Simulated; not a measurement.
**AgF under strains and displacements**

Computed with DFT PBE, scalar-relativistic, plane waves, PAW.

Settings: cutoff 420 eV, Γ-centred mesh 14×14×14 on the computed 2-atom cell, Gaussian smearing of 0.10 eV; no spin polarisation.

Reference cell:

```
Ag F
1.0
     0.00000    2.46000    2.46000
     2.46000    0.00000    2.46000
     2.46000    2.46000    0.00000
Ag F
1 1
Direct
  0.00000 0.00000 0.00000
  0.50000 0.50000 0.50000
```

Each variant moves atoms of this cell by the vectors given, if any (Å), and then applies a symmetric strain (tensor components, Cartesian axes). The reference cell isn't relaxed at this level. Energies are per atom at zero smearing, counted from the lowest variant. Pressure is positive in compression.

1. strain (xx yy zz yz xz xy, %) 3.93 3.93 3.93 0.00 0.00 0.00
2. strain (xx yy zz yz xz xy, %) -3.37 -3.37 -3.37 0.00 0.00 0.00
3. strain (xx yy zz yz xz xy, %) 4.29 4.29 4.29 0.00 0.00 0.00
4. strain (xx yy zz yz xz xy, %) 1.25 1.25 1.25 0.00 0.00 0.00

```csv
variant,ΔE (meV/atom),P (GPa),space group
1,5.8,-2.69,Fm-3m
2,92.5,14.87,Fm-3m
3,9.1,-3.12,Fm-3m
4,0.0,1.55,Fm-3m
```

Time and hardware: 4 timed runs behind this (PBE single point; inputs of 2 atoms) took 1.4 to 2.1 s of wall time each, on one thread (processor not recorded). Launch command: `dft run input.yaml --threads 1 --pin off --max-ram 1331MiB --backend cpu --events-out ev --progress --plain --runs-dir out`. The program was a development build.
